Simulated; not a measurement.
Crystal: BP.

```xyz
4
Lattice="3.1883 0.0000 0.0000 -1.5942 2.7612 0.0000 0.0000 0.0000 5.2901" Properties=species:S:1:pos:R:3 pbc="T T T"
P     0.0000    1.8408    1.9816
P     1.5942    0.9204    4.6267
B     0.0000    1.8408    0.0022
B     1.5942    0.9204    2.6472
```

Measurements of this composition are mostly on another form, of space group No. 216.

Program: an electronic-structure code. Alike in all runs: task band structure; potentials or basis all-electron LAPW, scalar-relativistic; no spin polarisation; cell as given; k mesh 10 × 10 × 5; smearing fermi-dirac 0.05 eV; basis error allowed 0.002 eV/atom.

Order these runs on this cell by their pressure, lowest first.
A. level LDA; cutoff (eV) 258
B. level PBE; cutoff (eV) 256
C. level PBEsol; cutoff (eV) 256

A (-4.7 GPa), C (-1.5 GPa), B (1.6 GPa).

Cost: 3 timed runs behind this (inputs of 4 atoms) needed 11 to 12 s of wall time each, on 2 threads of Arm Neoverse V1. The hosts were shared, and the program was a development build.
